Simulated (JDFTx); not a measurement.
# TaRu (Pm-3m) in JDFTx: equation of state

How stiff is TaRu in PBE, and what volume does it want? The cell is scaled to several volumes.

All numbers are computed with JDFTx 1.7.0 (patched build); they aren't measurements. Logs are shortened: lines on timing, memory, paths and dates and some standing lists are left out, and cuts for length are marked. The log counts tension as positive stress, the text compression.

## 1. The structure

The structure is cubic, space group Pm-3m (No. 221). The conventional cell has a = 3.187 Å, b = 3.187 Å, c = 3.187 Å, α = 90.00°, β = 90.00°, γ = 90.00°. Around Ta (site symmetry m-3m) lie 8 Ru at 2.76 Å. Ru (site symmetry m-3m) has 8 Ta at 2.76 Å as nearest neighbours.

## 2. Equation of state, PBE, 15.21 Å³/atom (volume scaled by 0.94)

Input file TaRu.in:

```
lattice \
    5.8996133321     0.0000000000     0.0000000000 \
    0.0000000000     5.8996133321     0.0000000000 \
    0.0000000000     0.0000000000     5.8996133321
coords-type Lattice
ion Ta     0.5000000000     0.5000000000     0.5000000000 1
ion Ru     0.0000000000     0.0000000000     0.0000000000 1

ion-species pseudo/Ta.upf
ion-species pseudo/Ru.upf
elec-cutoff 42 336
elec-ex-corr gga-PBE
kpoint-folding 8 8 8
elec-smearing Fermi 0.0018374661
elec-n-bands 21
electronic-SCF nIterations 100 energyDiffThreshold 1e-09
electronic-minimize nIterations 30 energyDiffThreshold 1e-7
forces-output-coords Cartesian

dump-name run.$VAR
dump End Ecomponents EigStats BandEigs Kpoints Forces Stress
```

Potentials or basis: PseudoDojo-SR-PBE-0.5-standard.

Command:

```console
$ jdftx -c 1 -i TaRu.in -o TaRu.out
```

The log of the run:

```text
*************** JDFTx 1.7.0 (patched build) ***************

Input parsed successfully to the following command list (including defaults):
[... the input with its defaults ...]

---------- Setting up symmetries ----------

Found 48 point-group symmetries of the bravais lattice
Found 48 space-group symmetries with basis
Applied RMS atom displacement 0 bohrs to make symmetries exact.

---------- Initializing the Grid ----------
R =
[      5.89961            0            0  ]
[            0      5.89961            0  ]
[            0            0      5.89961  ]
unit cell volume = 205.339
G =
[    1.06502          0          0  ]
[          0    1.06502          0  ]
[          0          0    1.06502  ]
Minimum fftbox size, Smin = [  52  52  52  ]
Chosen fftbox size, S = [  54  54  54  ]

---------- Initializing tighter grid for wavefunction operations ----------
R =
[      5.89961            0            0  ]
[            0      5.89961            0  ]
[            0            0      5.89961  ]
unit cell volume = 205.339
G =
[    1.06502          0          0  ]
[          0    1.06502          0  ]
[          0          0    1.06502  ]
Minimum fftbox size, Smin = [  36  36  36  ]
Chosen fftbox size, S = [  36  36  36  ]

---------- Exchange Correlation functional ----------
Initalized PBE GGA exchange.
Initalized PBE GGA correlation.

---------- Setting up pseudopotentials ----------
Width of ionic core gaussian charges (only for fluid interactions / plotting) set to 0

Reading pseudopotential file 'pseudo/Ta.upf':
  'Ta' pseudopotential, 'PBE' functional
  Generated using ONCVPSP code by D. R. Hamann
  13 valence electrons, 4 orbitals, 8 projectors, 1001 radial grid points, with lMax = 3
    5S    l: 0   occupation:  2.0   eigenvalue: -2.682802
    5P    l: 1   occupation:  6.0   eigenvalue: -1.447891
    5D    l: 2   occupation:  3.0   eigenvalue: -0.131962
    6S    l: 0   occupation:  2.0   eigenvalue: -0.200010
  Core radius for overlap checks: 2.22 bohrs.

Reading pseudopotential file 'pseudo/Ru.upf':
  'Ru' pseudopotential, 'PBE' functional
  Generated using ONCVPSP code by D. R. Hamann
  16 valence electrons, 4 orbitals, 6 projectors, 1001 radial grid points, with lMax = 2
    4S    l: 0   occupation:  2.0   eigenvalue: -2.806593
    4P    l: 1   occupation:  6.0   eigenvalue: -1.705763
    4D    l: 2   occupation:  7.0   eigenvalue: -0.191184
    5S    l: 0   occupation:  1.0   eigenvalue: -0.155807
  Core radius for overlap checks: 1.34 bohrs.

Initialized 2 species with 2 total atoms.

Folded 1 k-points by 8x8x8 to 512 k-points.

---------- Setting up k-points, bands, fillings ----------
Reduced to 35 k-points under symmetry.
Computing the number of bands and number of electrons
Calculating initial fillings.
nElectrons:  29.000000   nBands: 21   nStates: 35

----- Setting up reduced wavefunction bases (one per k-point) -----
average nbasis = 2669.486 , ideal nbasis = 2669.553

---------- Setting up ewald sum ----------
Optimum gaussian width for ewald sums = 2.096824 bohr.
Real space sum over 1331 unit cells with max indices [  5  5  5  ]
Reciprocal space sum over 2197 terms with max indices [  6  6  6  ]

---------- Allocating electronic variables ----------
Initializing wave functions:  linear combination of atomic orbitals
Note: number of bands (21) exceeds available atomic orbitals (20)
Ta pseudo-atom occupations:   s ( 2 2 )  p ( 6 )  d ( 3 )
Ru pseudo-atom occupations:   s ( 2 0 )  p ( 6 )  d ( 8 )
	FillingsUpdate:  mu: +0.912944043  nElectrons: 29.000000
LCAOMinimize: Iter:   0  F: -151.7723314429518098  |grad|_K:  4.439e-02  alpha:  1.000e+00
	FillingsUpdate:  mu: +1.112634473  nElectrons: 29.000000
LCAOMinimize: Iter:   1  F: -152.2040825487369489  |grad|_K:  1.549e-02  alpha:  4.893e-01  linmin:  1.377e-01  cgtest: -3.123e+00
LCAOMinimize: 	Bad step direction: g.d > 0.
[... 28 lines of inner loops ...]
LCAOMinimize: 	Predicted alpha/alphaT>3.000000, increasing alphaT to 2.854707e-01.
	FillingsUpdate:  mu: +0.862869764  nElectrons: 29.000000
LCAOMinimize: Iter:  12  F: -154.2534949972195761  |grad|_K:  1.113e-05  alpha:  3.903e-01  linmin: -8.855e-05  cgtest:  9.212e-04
LCAOMinimize: Converged (|Delta F|<1.000000e-06 for 2 iters).

-------- Electronic minimization -----------
Will mix electronic density at each iteration.
	FillingsUpdate:  mu: +0.862869764  nElectrons: 29.000000
	FillingsUpdate:  mu: +0.855260129  nElectrons: 29.000000
SCF: Cycle:  0   F: -154.304196200442789   dF: -5.070e-02   |Residual|: 1.639e-01   |deigs|: 6.417e-02
	FillingsUpdate:  mu: +0.827062878  nElectrons: 29.000000
SCF: Cycle:  1   F: -154.252570844186266   dF: +5.163e-02   |Residual|: 1.638e-01   |deigs|: 3.487e-02
	FillingsUpdate:  mu: +0.839193448  nElectrons: 29.000000
SCF: Cycle:  2   F: -154.341080664806100   dF: -8.851e-02   |Residual|: 5.432e-02   |deigs|: 2.182e-02
	FillingsUpdate:  mu: +0.831717797  nElectrons: 29.000000
SCF: Cycle:  3   F: -154.345707753785263   dF: -4.627e-03   |Residual|: 9.028e-03   |deigs|: 9.247e-03
	FillingsUpdate:  mu: +0.832653919  nElectrons: 29.000000
SCF: Cycle:  4   F: -154.345734584943870   dF: -2.683e-05   |Residual|: 3.027e-03   |deigs|: 1.432e-03
	FillingsUpdate:  mu: +0.832236176  nElectrons: 29.000000
SCF: Cycle:  5   F: -154.345747278992206   dF: -1.269e-05   |Residual|: 3.943e-04   |deigs|: 5.554e-04
	FillingsUpdate:  mu: +0.832106207  nElectrons: 29.000000
SCF: Cycle:  6   F: -154.345746749103370   dF: +5.299e-07   |Residual|: 8.109e-04   |deigs|: 2.041e-04
	FillingsUpdate:  mu: +0.832216748  nElectrons: 29.000000
SCF: Cycle:  7   F: -154.345747491607170   dF: -7.425e-07   |Residual|: 7.360e-05   |deigs|: 1.624e-04
	FillingsUpdate:  mu: +0.832221632  nElectrons: 29.000000
SCF: Cycle:  8   F: -154.345747509184690   dF: -1.758e-08   |Residual|: 1.992e-05   |deigs|: 8.312e-06
	FillingsUpdate:  mu: +0.832217275  nElectrons: 29.000000
SCF: Cycle:  9   F: -154.345747511580328   dF: -2.396e-09   |Residual|: 7.917e-06   |deigs|: 6.546e-06
	FillingsUpdate:  mu: +0.832215720  nElectrons: 29.000000
SCF: Cycle: 10   F: -154.345747511930682   dF: -3.504e-10   |Residual|: 1.098e-05   |deigs|: 2.396e-06
	FillingsUpdate:  mu: +0.832216691  nElectrons: 29.000000
SCF: Cycle: 11   F: -154.345747512205691   dF: -2.750e-10   |Residual|: 2.347e-06   |deigs|: 1.353e-06
SCF: Converged (|Delta E|<1.000000e-09 for 2 iters).

Setting wave functions to eigenvectors of Hamiltonian

# Stress tensor in Cartesian coordinates [Eh/a0^3]:
[ -0.000489191            0            0  ]
[            0 -0.000489191            0  ]
[            0            0 -0.000489191  ]

# Ionic positions in lattice coordinates:
ion Ta   0.500000000000000   0.500000000000000   0.500000000000000 1
ion Ru   0.000000000000000   0.000000000000000   0.000000000000000 1

# Forces in Cartesian coordinates:
force Ta   0.000000000000000   0.000000000000000   0.000000000000000 1
force Ru   0.000000000000000  -0.000000000000000  -0.000000000000000 1

# Energy components:
   Eewald =     -130.4709906948221771
       EH =       22.7039782628198807
     Eloc =      -88.8326623691494319
      Enl =       12.4482414787947526
      Exc =      -31.9336194520196202
 Exc_core =       11.8574790061581457
       KE =       49.8827429534842111
-------------------------------------
     Etot =     -154.3448308147342516
       TS =        0.0009166974714362
-------------------------------------
        F =     -154.3457475122056906

IonicMinimize: Iter:   0  F: -154.345747512205691  |grad|_K:        nan
IonicMinimize: None of the convergence criteria satisfied after 0 iterations.

#--- Lowdin population analysis ---
# oxidation-state Ta +0.278
# oxidation-state Ru -0.063

Dumping 'run.eigStats' ...
	eMin: -1.861741 at state 0 ( [ +0.000000 +0.000000 +0.000000 ] spin 0 )
	HOMO: +0.831896 at state 29 ( [ +0.250000 +0.375000 +0.500000 ] spin 0 )
	mu  : +0.832217
	LUMO: +0.832673 at state 23 ( [ +0.125000 +0.375000 +0.500000 ] spin 0 )
	eMax: +1.399562 at state 3 ( [ +0.000000 +0.000000 +0.375000 ] spin 0 )
	HOMO-LUMO gap: +0.000777
	Optical gap  : +0.009252 at state 32 ( [ +0.375000 +0.375000 +0.500000 ] spin 0 )
Done!
```

Run time: 90 s. Hardware: 1 thread of Arm Neoverse V1, shared host; peak memory 0.15 GiB.

What came out:

```yaml
Free_energy: -4199.9618 eV
Pressure: 14.4 GPa
Band_gap_on_the_k_mesh: none (metal or under the smearing width)
```

## 3. Equation of state, PBE, 15.54 Å³/atom (volume scaled by 0.96)

TaRu.in, as its differences from that of step 2:

```diff
@@ -1,5 +1,5 @@
 lattice \
-    5.8996133321     0.0000000000     0.0000000000 \
-    0.0000000000     5.8996133321     0.0000000000 \
-    0.0000000000     0.0000000000     5.8996133321
+    5.9411612738     0.0000000000     0.0000000000 \
+    0.0000000000     5.9411612738     0.0000000000 \
+    0.0000000000     0.0000000000     5.9411612738
 coords-type Lattice
```

Potentials or basis: PseudoDojo-SR-PBE-0.5-standard.

Command:

```console
$ jdftx -c 1 -i TaRu.in -o TaRu.out
```

Wall time 96 s (1 thread of Arm Neoverse V1, shared host); peak memory 0.15 GiB.

Results (log left out):

- Free energy: -4200.0071 eV
- Pressure: 8.1 GPa
- Band gap on the k mesh: none (metal or under the smearing width)

## 4. Equation of state, PBE, 15.86 Å³/atom (volume scaled by 0.98)

TaRu.in, as its differences from that of step 3:

```diff
@@ -1,5 +1,5 @@
 lattice \
-    5.9411612738     0.0000000000     0.0000000000 \
-    0.0000000000     5.9411612738     0.0000000000 \
-    0.0000000000     0.0000000000     5.9411612738
+    5.9821360946     0.0000000000     0.0000000000 \
+    0.0000000000     5.9821360946     0.0000000000 \
+    0.0000000000     0.0000000000     5.9821360946
 coords-type Lattice
```

Command:

```console
$ jdftx -c 1 -i TaRu.in -o TaRu.out
```

Wall time 91 s (1 thread of Arm Neoverse V1, shared host); peak memory 0.15 GiB.

The run converged. Its results:

```yaml
Free_energy: -4200.0285 eV
Pressure: 2.5 GPa
Band_gap_on_the_k_mesh: none (metal or under the smearing width)
```

## 5. Equation of state, PBE, 16.19 Å³/atom

TaRu.in, as its differences from that of step 4:

```diff
@@ -1,5 +1,5 @@
 lattice \
-    5.9821360946     0.0000000000     0.0000000000 \
-    0.0000000000     5.9821360946     0.0000000000 \
-    0.0000000000     0.0000000000     5.9821360946
+    6.0225571592     0.0000000000     0.0000000000 \
+    0.0000000000     6.0225571592     0.0000000000 \
+    0.0000000000     0.0000000000     6.0225571592
 coords-type Lattice
```

Command:

```console
$ jdftx -c 1 -i TaRu.in -o TaRu.out
```

It took 95 s on 1 thread of Arm Neoverse V1, shared host; peak memory 0.16 GiB.

The run converged. Its results:

```yaml
Free_energy: -4200.0282 eV
Pressure: -2.6 GPa
Band_gap_on_the_k_mesh: none (metal or under the smearing width)
```

## 6. Equation of state, PBE, 16.51 Å³/atom (volume scaled by 1.02)

TaRu.in, as its differences from that of step 5:

```diff
@@ -1,5 +1,5 @@
 lattice \
-    6.0225571592     0.0000000000     0.0000000000 \
-    0.0000000000     6.0225571592     0.0000000000 \
-    0.0000000000     0.0000000000     6.0225571592
+    6.0624428061     0.0000000000     0.0000000000 \
+    0.0000000000     6.0624428061     0.0000000000 \
+    0.0000000000     0.0000000000     6.0624428061
 coords-type Lattice
```

Potentials or basis: PseudoDojo-SR-PBE-0.5-standard.

Command:

```console
$ jdftx -c 1 -i TaRu.in -o TaRu.out
```

Run time: 1.7 min. Hardware: 1 thread of Arm Neoverse V1, shared host; peak memory 0.16 GiB.

It converged, with:

| Quantity | Value |
| --- | --- |
| Free energy | -4200.0085 eV |
| Pressure | -7.1 GPa |
| Band gap on the k mesh | none (metal or under the smearing width) |

## 7. Equation of state, PBE, 16.83 Å³/atom (volume scaled by 1.04)

TaRu.in, as its differences from that of step 6:

```diff
@@ -1,5 +1,5 @@
 lattice \
-    6.0624428061     0.0000000000     0.0000000000 \
-    0.0000000000     6.0624428061     0.0000000000 \
-    0.0000000000     0.0000000000     6.0624428061
+    6.1018104209     0.0000000000     0.0000000000 \
+    0.0000000000     6.1018104209     0.0000000000 \
+    0.0000000000     0.0000000000     6.1018104209
 coords-type Lattice
```

Command:

```console
$ jdftx -c 1 -i TaRu.in -o TaRu.out
```

It took 1.7 min on 1 thread of Arm Neoverse V1, shared host; peak memory 0.16 GiB.

It converged, with:

```
Free energy            : -4199.9714 eV
Pressure               : -11.2 GPa
Band gap on the k mesh : none (metal or under the smearing width)
```

## 8. Equation of state, PBE, 17.16 Å³/atom (volume scaled by 1.06)

TaRu.in, as its differences from that of step 7:

```diff
@@ -1,5 +1,5 @@
 lattice \
-    6.1018104209     0.0000000000     0.0000000000 \
-    0.0000000000     6.1018104209     0.0000000000 \
-    0.0000000000     0.0000000000     6.1018104209
+    6.1406765033     0.0000000000     0.0000000000 \
+    0.0000000000     6.1406765033     0.0000000000 \
+    0.0000000000     0.0000000000     6.1406765033
 coords-type Lattice
```

Command:

```console
$ jdftx -c 1 -i TaRu.in -o TaRu.out
```

Wall time 1.7 min (1 thread of Arm Neoverse V1, shared host); peak memory 0.16 GiB.

It converged, with:

```
Free energy            : -4199.9187 eV
Pressure               : -14.9 GPa
Band gap on the k mesh : none (metal or under the smearing width)
```

## 9. Equation of state, PBE

Potentials or basis: PseudoDojo-SR-PBE-0.5-standard.

No new run: the results of the series are fitted here.

What came out:

```
Equilibrium volume                      : 16.02 Å³/atom
Bulk modulus                            : 251 GPa
Pressure derivative of the bulk modulus : 4.4
```

Energy against volume, from the lowest point:
```tsv
volume (Å³/atom)	energy (meV/atom)
15.214	33.35
15.538	10.66
15.861	0.00
16.185	0.14
16.509	9.99
16.833	28.52
17.156	54.87
```
